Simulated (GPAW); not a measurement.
# InTe (Fm-3m) in GPAW: single point with PBE

Aim: the single point of InTe with PBE.

Everything below comes from runs of GPAW 26.7.0. Logs are shortened: lines on timing, memory, paths and dates and some standing lists are left out, and cuts for length are marked. The log counts tension as positive stress, the text compression.

### Step 1. Starting point

It takes space group Fm-3m (No. 225, cubic). Conventional cell: a = 6.160 Å, b = 6.160 Å, c = 6.160 Å, α = 90.00°, β = 90.00°, γ = 90.00°. Te (site symmetry m-3m) is surrounded by 6 In at 3.08 Å. In (site symmetry m-3m) is surrounded by 6 Te at 3.08 Å.

### Step 2. Single point, PBE

run.py reads:

```python
from ase.dft.bandgap import bandgap
from ase.io import read, write
from ase.units import GPa
from gpaw import GPAW, PW

atoms = read('POSCAR')

calc = GPAW(mode=PW(500),
            xc='PBE',
            kpts={'size': (6, 6, 6), 'gamma': True},
            occupations={'name': 'fermi-dirac', 'width': 0.05},
            nbands=18,
            maxiter=120,
            txt='gpaw.txt')
atoms.calc = calc
energy = atoms.get_potential_energy()
forces = atoms.get_forces()
stress = atoms.get_stress()
calc.write('gs.gpw')
write('result.traj', atoms)
print(f'Energy: {energy:.6f} eV')
print('Forces (eV/A):')
print(forces.round(4))
print('Stress (GPa):', (stress / GPa).round(3))
print('Fermi level:', round(calc.get_fermi_level(), 4), 'eV')
print(f'Gap: {bandgap(calc)[0]:.4f} eV, direct: {bandgap(calc, direct=True)[0]:.4f} eV')
```

POSCAR reads:

```
InTe
1.0
    0.0000000000      3.0800000000      3.0800000000
    3.0800000000      0.0000000000      3.0800000000
    3.0800000000      3.0800000000      0.0000000000
Te In
1 1
Direct
    0.5000000000      0.5000000000      0.5000000000
    0.0000000000      0.0000000000      0.0000000000
```

Potentials or basis: GPAW PAW data sets (gpaw-data 1.2.1), pw.

Started as:

```console
$ OMP_NUM_THREADS=1 python run.py
```

gpaw.txt:

```text
__  _  _
 | _ |_)|_||  |
 |__||  | ||/\| - 26.7.0

Input parameters:
  mode=PW(ecut=500.0),
  kpts=MonkhorstPack(size=(6, 6, 6), gamma=True),
  maxiter=120,
  nbands=18,
  occupations=Occupations(name='fermi-dirac', width=0.05),
  xc=XC(name='PBE')

Diagonalizing LCAO Hamiltonian
Converting LCAO to pw mode

                Te

       In

Atoms  # Å, Bohr magnetons
|   | symbol |        x |        y |        z |    initial magnetic moments |
|---|--------|----------|----------|----------|-----------------------------|
| 0 |     Te | 3.080000 | 3.080000 | 3.080000 | ( 0.0000,  0.0000,  0.0000) |
| 1 |     In | 0.000000 | 0.000000 | 0.000000 | ( 0.0000,  0.0000,  0.0000) |

Unit cell  # Å
| periodic |        x |        y |        z |  lengths |    angles |
|----------|----------|----------|----------|----------|-----------|
|      yes | 0.000000 | 3.080000 | 3.080000 | 4.355778 | 60.000000 |
|      yes | 3.080000 | 0.000000 | 3.080000 | 4.355778 | 60.000000 |
|      yes | 3.080000 | 3.080000 | 0.000000 | 4.355778 | 60.000000 |

Number of symmetries: 48
Symmetry operations  # r_c * U_cc + t_c -> r_c
|    | kind |            matrix            |
|----|------|------------------------------|
|  0 |  σ   |  1, 0, 0,  1, 0,-1,  1,-1, 0 |
|  1 |  C2  |  1, 0, 0,  1,-1, 0,  1, 0,-1 |
|  2 |  E   |  1, 0, 0,  0, 1, 0,  0, 0, 1 |
|  3 |  σ   |  1, 0, 0,  0, 0, 1,  0, 1, 0 |
|  4 |  C4  |  1, 0,-1,  1, 0, 0,  1,-1, 0 |
|  5 |  S6  |  1, 0,-1,  1,-1, 0,  1, 0, 0 |
|  6 |  σ   |  1, 0,-1,  0, 1,-1,  0, 0,-1 |
|  7 |  C3  |  1, 0,-1,  0, 0,-1,  0, 1,-1 |
|  8 |  S6  |  1,-1, 0,  1, 0, 0,  1, 0,-1 |
|  9 |  C4  |  1,-1, 0,  1, 0,-1,  1, 0, 0 |
| 10 |  C3  |  1,-1, 0,  0,-1, 1,  0,-1, 0 |
| 11 |  σ   |  1,-1, 0,  0,-1, 0,  0,-1, 1 |
| 12 |  σ   |  0, 1, 0,  1, 0, 0,  0, 0, 1 |
| 13 |  C4  |  0, 1, 0,  0, 1,-1, -1, 1, 0 |
| 14 |  C3  |  0, 1, 0,  0, 0, 1,  1, 0, 0 |
| 15 |  S6  |  0, 1, 0, -1, 1, 0,  0, 1,-1 |
| 16 |  C2  |  0, 1,-1,  1, 0,-1,  0, 0,-1 |
| 17 |  σ   |  0, 1,-1,  0, 1, 0, -1, 1, 0 |
| 18 |  S4  |  0, 1,-1,  0, 0,-1,  1, 0,-1 |
| 19 |  C4  |  0, 1,-1, -1, 1, 0,  0, 1, 0 |
| 20 |  C3  |  0, 0, 1,  1, 0, 0,  0, 1, 0 |
| 21 |  σ   |  0, 0, 1,  0, 1, 0,  1, 0, 0 |
| 22 |  S6  |  0, 0, 1,  0,-1, 1, -1, 0, 1 |
| 23 |  C4  |  0, 0, 1, -1, 0, 1,  0,-1, 1 |
| 24 |  S4  |  0, 0,-1,  1, 0,-1,  0, 1,-1 |
| 25 |  C3  |  0, 0,-1,  0, 1,-1,  1, 0,-1 |
| 26 |  C2  |  0, 0,-1,  0,-1, 0, -1, 0, 0 |
| 27 |  S6  |  0, 0,-1, -1, 0, 0,  0,-1, 0 |
| 28 |  S4  |  0,-1, 1,  1,-1, 0,  0,-1, 0 |
| 29 |  C4  |  0,-1, 1,  0, 0, 1, -1, 0, 1 |
| 30 |  C2  |  0,-1, 1,  0,-1, 0,  1,-1, 0 |
| 31 |  σ   |  0,-1, 1, -1, 0, 1,  0, 0, 1 |
| 32 |  C3  |  0,-1, 0,  1,-1, 0,  0,-1, 1 |
| 33 |  S6  |  0,-1, 0,  0, 0,-1, -1, 0, 0 |
| 34 |  S4  |  0,-1, 0,  0,-1, 1,  1,-1, 0 |
| 35 |  C2  |  0,-1, 0, -1, 0, 0,  0, 0,-1 |
| 36 |  C2  | -1, 1, 0,  0, 1, 0,  0, 1,-1 |
| 37 |  S6  | -1, 1, 0,  0, 1,-1,  0, 1, 0 |
| 38 |  S4  | -1, 1, 0, -1, 0, 1, -1, 0, 0 |
| 39 |  C3  | -1, 1, 0, -1, 0, 0, -1, 0, 1 |
| 40 |  S6  | -1, 0, 1,  0, 0, 1,  0,-1, 1 |
| 41 |  C2  | -1, 0, 1,  0,-1, 1,  0, 0, 1 |
| 42 |  C3  | -1, 0, 1, -1, 1, 0, -1, 0, 0 |
| 43 |  S4  | -1, 0, 1, -1, 0, 0, -1, 1, 0 |
| 44 |  C2  | -1, 0, 0,  0, 0,-1,  0,-1, 0 |
| 45 |  i   | -1, 0, 0,  0,-1, 0,  0, 0,-1 |
| 46 |  σ   | -1, 0, 0, -1, 1, 0, -1, 0, 1 |
| 47 |  C2  | -1, 0, 0, -1, 0, 1, -1, 1, 0 |

BZ-sampling:
  Number of BZ points: 216
  Number of IBZ points: 16

  Monkhorst-Pack size: [6, 6, 6]
  Monkhorst-Pack shift: [0.08333333333333333, 0.08333333333333333, 0.08333333333333333]

K-points  # in reciprocal-cell coordinates
|     |                                coordinates |     weight |
|-----|--------------------------------------------|------------|
|   0 | (  0.00000000,   0.00000000,   0.00000000) | 0.00462963 |
|   1 | (  0.16666667,   0.16666667,   0.00000000) | 0.02777778 |
|   2 | (  0.16666667,   0.16666667,   0.16666667) | 0.03703704 |
|   3 | (  0.33333333,   0.16666667,   0.16666667) | 0.05555556 |
|   4 | (  0.33333333,   0.33333333,  -0.33333333) | 0.05555556 |
|   5 | (  0.33333333,   0.33333333,   0.00000000) | 0.02777778 |
|   6 | (  0.33333333,   0.33333333,   0.16666667) | 0.11111111 |
|   7 | (  0.33333333,   0.33333333,   0.33333333) | 0.03703704 |
|   8 | (  0.50000000,   0.33333333,  -0.33333333) | 0.11111111 |
|   9 | (  0.50000000,   0.33333333,  -0.16666667) | 0.05555556 |
| ... |                                            |            |
|  15 | (  0.50000000,   0.50000000,   0.50000000) | 0.01851852 |

Plane wave coefficients: 1524
Cutoff: 500.0 eV

Spin-components: 1 (collinear spins)
Bands:           18
Projectors:      11
Spin-degeneracy: 2
Datatype:        complex128

Parallelization:
  kpt:    1
  domain: 1
  band:   1

Density:
  Valence electrons: 19.0
  Components: 1
  Grid points: [24 24 24]
  Charge: 0.0  # |e|

Potential:
  Grid points: [24 24 24]

species:
  Te:
    name:    Tellurium
    Z:       52.0
    valence: 6
    core:    46
    charge:  0.0  # [|e|]
    compensation charges:
      type: gauss
      rc: 0.36  # [Å]
      lmax: 2
    cutoffs:
      filter: 2.09  # [Å]
      core: 3.17  # [Å]
    projectors
    | kind |    occ | energy [eV] | rcut [Å] |
    |------|--------|-------------|----------|
    |   5s |  2.000 |     -15.089 |    1.180 |
    |   5p |  4.000 |      -5.955 |    1.196 |
    |    s |        |      12.123 |    1.180 |
    |    p |        |      21.256 |    1.196 |
    |    d |        |       0.000 |    1.238 |

    Using partial waves for Te as LCAO basis

  In:
    name:    Indium
    Z:       49.0
    valence: 13
    core:    36
    charge:  0.0  # [|e|]
    compensation charges:
      type: gauss
      rc: 0.36  # [Å]
      lmax: 2
    cutoffs:
      filter: 2.09  # [Å]
      core: 2.48  # [Å]
    projectors
    | kind |    occ | energy [eV] | rcut [Å] |
    |------|--------|-------------|----------|
    |   5s |  2.000 |      -8.203 |    1.185 |
    |   5p |  1.000 |      -2.521 |    1.244 |
    |   4d | 10.000 |     -18.629 |    1.148 |
    |    s |        |      19.008 |    1.185 |
    |    p |        |      24.691 |    1.244 |
    |    d |        |       8.583 |    1.148 |

    Using partial waves for In as LCAO basis

Reference energy: -344766.103094  # eV

eigensolver:
  PPCG
  Converge bands: occupied
  niter=2

density mixing:
  MSR1-Mixer
  Pratt-step length: 0.05
  Maximum mixing coefficient: 0.75
  Old densities: 10
  SVD Regularization: 0.005
  Good broyden scale: 1.0
  Trust region scale: 1.0
  Backstep threshold: 4.0
  History deletion threshold: 6.0
  Fourier metric: weight=20.0, sigma=0.015

occupation numbers:
  Fermi-Dirac:
    width: 0.0500  # eV

poisson solver:
  ecut: 4000.0  # eV

xc functional:
  name: PBE with 2 nearest neighbor stencil

convergence criteria:
- Maximum [total energy] change in last 3 cyles: 0.0005 eV / valence electron
- Maximum integral of absolute [dens]ity change: 0.0001 electrons / valence electron
- Maximum integral of absolute [eigenst]ate change: 4e-08 eV^2 / valence electron
maximum number of iterations: 120

SCF iterations
|iter     | |      energy | eigst |  dens |
|---------|-|-------------|-------|-------|
|iter:   1| |   -6.518302 | -0.40 |       |
|iter:   2| |   -6.511312 | -2.41 | -1.45 |
|iter:   3| |   -6.476415 | -2.46 | -1.48 |
|iter:   4| |   -6.477590 | -3.65 | -2.06 |
|iter:   5| |   -6.477827c| -4.77 | -2.63 |
|iter:   6| |   -6.477848c| -6.01 | -3.22 |
|iter:   7| |   -6.477849c| -7.53c| -4.12c|

Converged in 7 steps
Energy contributions relative to reference atoms: (reference = -344766.103094)

Energy contributions:
  Kinetic:          22.147940
  Coulomb:         -20.598182
  Zero:              0.325568
  External:          0.000000
  Xc:               -8.343657
  Entropy:          -0.019034
  Spinorbit:         0.000000
  ----------------------------
  Free energy:      -6.487366
  Extrapolated:     -6.477849

dipole moment: (-20.747292, -20.747292, -20.747292)  # |e|*Ang

Fermi level: 6.515
Eigenvalues  # (at kpt = [0.000, 0.000, 0.000])
| band index |      eig [eV] | occ [0-2] |
|------------|---------------|-----------|
|          0 |        -7.933 |     2.000 |
|        ... |               |           |
|          2 |        -7.908 |     2.000 |
|          3 |        -7.908 |     2.000 |
|          4 |        -7.908 |     2.000 |
|          5 |        -5.939 |     2.000 |
|          6 |         4.477 |     2.000 |
|          7 |         5.025 |     2.000 |
[... 8 lines left out ...]
|         16 |        13.914 |     0.000 |
|         17 |        14.790 |     0.000 |

No gap
No difference between direct/indirect transitions

Forces  # eV/Ang
|        x |        y |        z |
|----------|----------|----------|
|  0.00000 | -0.00000 | -0.00000 |  # Te   0
| -0.00000 |  0.00000 |  0.00000 |  # In   1

Stress tensor  # eV/Ang^3
|         x |         y |         z |
|-----------|-----------|-----------|
| -0.013133 |  0.000000 |  0.000000 |
|  0.000000 | -0.013133 |  0.000000 |
|  0.000000 |  0.000000 | -0.013133 |

# Writing to gs.gpw (mode='')
```

It took 9.2 s on 1 thread of Arm Neoverse V1, shared host; peak memory 0.14 GiB.

What came out:

* Free energy: -6.4874 eV
* Pressure: 2.1 GPa
* Band gap on the k mesh: none (metal or under the smearing width)

Caveat: the cutoff is short for stress and forces, so pressures can be off by a GPa or more. Spin-orbit coupling is left out, which matters for the levels of Te.
